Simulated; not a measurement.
# Sb2Ru: the effect of Hubbard term

Sb2Ru:

```
CELL_PARAMETERS angstrom
5.95140 0.00000 0.00000
0.00000 6.67430 0.00000
0.00000 0.00000 3.17900
ATOMIC_POSITIONS crystal
Sb 0.31880 0.85900 0.50000
Sb 0.68120 0.14100 0.50000
Sb 0.81880 0.64100 0.00000
Sb 0.18120 0.35900 0.00000
Ru 0.50000 0.50000 0.50000
Ru 0.00000 0.00000 0.00000
```

Alike in all runs:

```yaml
Program: an electronic-structure code
Task: projected density of states
Functional: PBEsol
Potentials_or_basis: built-in PAW
Cutoff: "420 eV (not typed: the program's choice for these potentials)"
k_mesh: 5 × 4 × 8
Occupations: fermi-dirac, width 0.05 eV
Spin: no spin polarisation
Hubbard_projectors: ortho-atomic (the default)
Double_counting: fll (the default)
```

| Hubbard term | gap on the mesh (eV) | pressure (GPa) | largest force (eV/Å) |
| --- | --- | --- | --- |
| none | 0.13 | -0.2 | 0.17 |
| Ru d U = 1 eV | ? | ? | ? |
| Ru d U = 2 eV | 0.14 | -0.8 | 0.12 |
| Ru d U = 3 eV | 0.12 | -0.9 | 0.11 |
| Ru d U = 4 eV | 0.10 | -1.1 | 0.11 |
| Ru d U = 5 eV | 0.09 | -1.1 | 0.11 |
| Ru d U = 6 eV | 0.09 | -1.2 | 0.13 |
| Ru d U = 8 eV | 0.12 | -0.9 | 0.18 |

Task: What does the run with Hubbard term Ru d U = 1 eV give?

Result: gap on the mesh 0.14 eV; pressure -0.5 GPa; largest force 0.14 eV/Å.

Worked out: The gap on the mesh follows no smooth curve through the other rows. A parabola through the other rows of the pressure, of slope -0.286 GPa per eV there, gives -0.5 GPa, against the run's -0.5. A parabola through the other rows of the largest force, of slope -0.0239 eV/Å per eV there, gives 0.14 eV/Å, against the run's 0.14.

Caveats: odd divisions of the mesh miss points on the zone boundary, where band edges often lie, so the gap on the mesh can be too wide; spin-orbit coupling is left out, which moves the levels of the heavy elements; the PAW data sets come from PBE, with cores solved anew for the run's functional, which leaves a small shift of forces and pressure; the U is typed as a test and isn't derived for this compound (some runs).

A k mesh can miss the band edges.

A gap of «none» marks a metal or a gap under the smearing width.

Time and hardware: 8 timed runs behind this (inputs of 6 atoms) needed 39 to 45 s of wall time each (median 43 s), on 2 threads of Arm Neoverse V2. Launch command: `dft run input.yaml --threads 2 --pin off --max-ram 5632MiB --backend cpu --events-out ev --progress --plain --runs-dir out`. The hosts were shared, and the program was a development build.
